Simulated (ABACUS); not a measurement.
InAs: equation of state with rPW86PBE

InAs:

```xyz
2
Lattice="0.0000 3.0180 3.0180 3.0180 0.0000 3.0180 3.0180 3.0180 0.0000" Properties=species:S:1:pos:R:3 pbc="T T T"
In    0.0000    0.0000    0.0000
As    4.5270    4.5270    4.5270
```

```yaml
Program: ABACUS 3.10.1
Task: equation of state
Functional: rPW86PBE
Potentials_or_basis: unnamed-code NC PBE
Cutoff: 1143 eV
Density_cutoff: 4572 eV
Basis: plane waves
k_mesh: 6 × 6 × 6
Occupations: fermi-dirac, width 0.05 eV
Spin: no spin polarisation
```

* Equilibrium volume: 30.94 Å³/atom (rough: see the caveat)
* Bulk modulus: 44 GPa (rough)

Energy against volume, from the lowest point:
```csv
volume (Å³/atom),energy (meV/atom)
25.840,144.50
26.389,106.88
26.939,75.40
27.489,49.50
28.039,28.62
28.588,12.27
29.138,0.00
```

All runs of the series together: 22 s on 4 threads of AMD EPYC 9R45 96-Core Processor (Zen 5), with other jobs on the host.

Caveat: the minimum lies near or beyond the end of the volumes run; the potentials were made for another functional, which shifts forces and pressure.
